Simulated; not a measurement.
# CsPbF3, space group Pm-3m: a calculation of the elastic constants

Computed with an electronic-structure code, Python API.

The script reads `cspbf3.vasp`:
```text
CsPbF3
1.0
   4.77480000    0.00000000    0.00000000
   0.00000000    4.77480000    0.00000000
   0.00000000    0.00000000    4.77480000
Cs Pb F
1 1 3
Direct
   0.50000000    0.50000000    0.50000000
   0.00000000    0.00000000    0.00000000
   0.50000000    0.00000000    0.00000000
   0.00000000    0.50000000    0.00000000
   0.00000000    0.00000000    0.50000000
```

Script `cspbf3.py`:
```python
import warnings

import dft as az
from ase.io import read
import numpy as np

MIXING_BETA = 0.1
SMEARING = 'fixed'
SCF_TOL = 1e-07
FUNCTIONAL = 'pbesol'
MESH = (5, 5, 5)

warnings.simplefilter('ignore', az.DeckWarning)

atoms = read('cspbf3.vasp', format='vasp')
crystal = az.Crystal.from_ase(atoms)

calculation = (
    crystal.calculation()
    .mixing('anderson', beta=MIXING_BETA)
    .occupations(SMEARING)
    .scf(tolerance=SCF_TOL, algorithm='density_mixing')
    .functional(FUNCTIONAL)
    .basis(18 * az.Ha)
    .kpoints(*MESH)
)
result = calculation.elastic('clamped_ion', amplitude=0.003).run()
elastic = result.elastic

C = np.asarray(elastic.c_gpa)
for i in range(6):
    for j in range(i, 6):
        if abs(C[i, j]) > 0.05:
            print(f'C{i + 1}{j + 1} = {C[i, j]:.1f} GPa')
print('smallest eigenvalue of C:', round(elastic.stability.min_eigenvalue_gpa, 1), 'GPa; stable:', elastic.stability.stable)
if elastic.stability.min_eigenvalue_gpa > 0:
    m = elastic.moduli
    print(f'K = {m.k_hill_gpa:.1f}, G = {m.g_hill_gpa:.1f}, E = {m.youngs_gpa:.1f} GPa, Poisson ratio {m.poisson:.3f}, K/G = {m.k_hill_gpa / m.g_hill_gpa:.2f}')
```

```console
$ python cspbf3.py
C11 = 104.5 GPa
C12 = 22.8 GPa
C13 = 22.8 GPa
C22 = 104.5 GPa
C23 = 22.8 GPa
C33 = 104.5 GPa
C44 = 9.8 GPa
C55 = 9.8 GPa
C66 = 9.8 GPa
smallest eigenvalue of C: 9.8 GPa; stable: True
K = 50.0, G = 18.1, E = 48.5 GPa, Poisson ratio 0.338, K/G = 2.76
```

Notes:
- These settings explore the input space; cutoff and mesh may be short of convergence.
- A positive definite tensor excludes instabilities under uniform strain alone; phonons elsewhere in the zone can still be imaginary.
- The program warned that this SCF threshold is loose for forces or stresses.
- Spin-orbit coupling, which matters for elements this heavy, is left out.
- The starting cell is as deposited in a crystallographic database; the results hold for this polymorph, which needn't be the stable one.
- The constants belong to the cell that was strained; where it wasn't relaxed first it may be under stress.
- The script silences the warnings on its input, which a real study should read.
- Timing: 9.6 s on 1 thread of AMD EPYC 9R45 96-Core Processor (Zen 5) (shared host), peak memory 0.57 GiB.

(Lines on the test bed's own set-up are left out of the output.)
